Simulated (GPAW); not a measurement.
Wanted: an ASE script for a GPAW 26.7.0 run.

```
Task                : relaxation of cell and atoms
Functional          : PBEsol
Dispersion          : D3
Potentials or basis : PAW data sets generated in the run's folder for this functional
Cutoff              : 600 eV
Basis               : pw
k mesh              : 7 × 7 × 4
Occupations         : fermi-dirac, width 0.05 eV
Spin                : no spin polarisation
Maxiter             : 150
Optimizer           : BFGS
Fmax                : 0.02 eV/Å
Max steps           : 60
Convergence         : density=1e-05 forces=0.0001
```

Pb:

```xyz
2
Lattice="3.4800 0.0000 0.0000 -1.7400 3.0138 0.0000 0.0000 0.0000 5.5900" Properties=species:S:1:pos:R:3 pbc="T T T"
Pb    1.7400    1.0046    4.1925
Pb    0.0000    2.0092    1.3975
```

This isn't the form of Pb at room conditions, which is fcc.

The input as run:

run.py

```python
from ase import Atoms
from ase.calculators.mixing import SumCalculator
from ase.filters import FrechetCellFilter
from ase.io import write
from ase.optimize import BFGS
from dftd3.ase import DFTD3
from gpaw import GPAW, PW, setup_paths

setup_paths.insert(0, '.')

atoms = Atoms(['Pb', 'Pb'],
              cell=[[3.48, 0.0, 0.0],
                    [-1.74, 3.0137684052, 0.0],
                    [0.0, 0.0, 5.59]],
              scaled_positions=[[0.6666666667, 0.3333333333, 0.75],
                                [0.3333333333, 0.6666666667, 0.25]],
              pbc=True)

calc = GPAW(mode=PW(600),
            xc='PBEsol',
            kpts={'size': (7, 7, 4), 'gamma': True},
            occupations={'name': 'fermi-dirac', 'width': 0.05},
            nbands=24,
            convergence={'density': 1e-05, 'forces': 0.0001},
            maxiter=150,
            txt='gpaw.txt')
atoms.calc = SumCalculator([calc, DFTD3(method='pbesol', damping='d3zero')])
opt = BFGS(FrechetCellFilter(atoms), trajectory='relax.traj', logfile='-')
done = opt.run(fmax=0.02, steps=60)
calc.write('gs.gpw')
write('result.traj', atoms)
print('Converged:', done)
print('Cell:', atoms.cell.cellpar().round(4))
print('Volume:', round(atoms.get_volume(), 4))
print(atoms.get_scaled_positions().round(5))
```

Potentials or basis: PAW data sets generated in the run's folder for this functional, pw.

Command:

```sh
$ gpaw-setup -f PBEsol Pb
$ OMP_NUM_THREADS=1 python run.py
```

It gave:

- Relaxed volume: 28.83 Å³/atom
- Relaxed cell: a = 3.475 Å, b = 3.475 Å, c = 5.514 Å, α = 90.00°, β = 90.00°, γ = 120.00°
- Space group after relaxing (to 0.05 Å): P6_3/mmc (No. 194)
- Energy gained by relaxing: 2.6 meV/atom
- Ionic steps: 5
- Pressure after relaxing: 0.0 GPa
- Band gap on the k mesh: none (metal or under the smearing width)
- Dispersion energy per atom: -0.206 eV

Caveat: the real-space grid changes only in steps as the cell moves; pairwise dispersion overbinds metals, which lowers pressure and volume.

Run time: 62 s on 1 thread of Arm Neoverse V2 (shared host), peak memory 0.26 GiB.
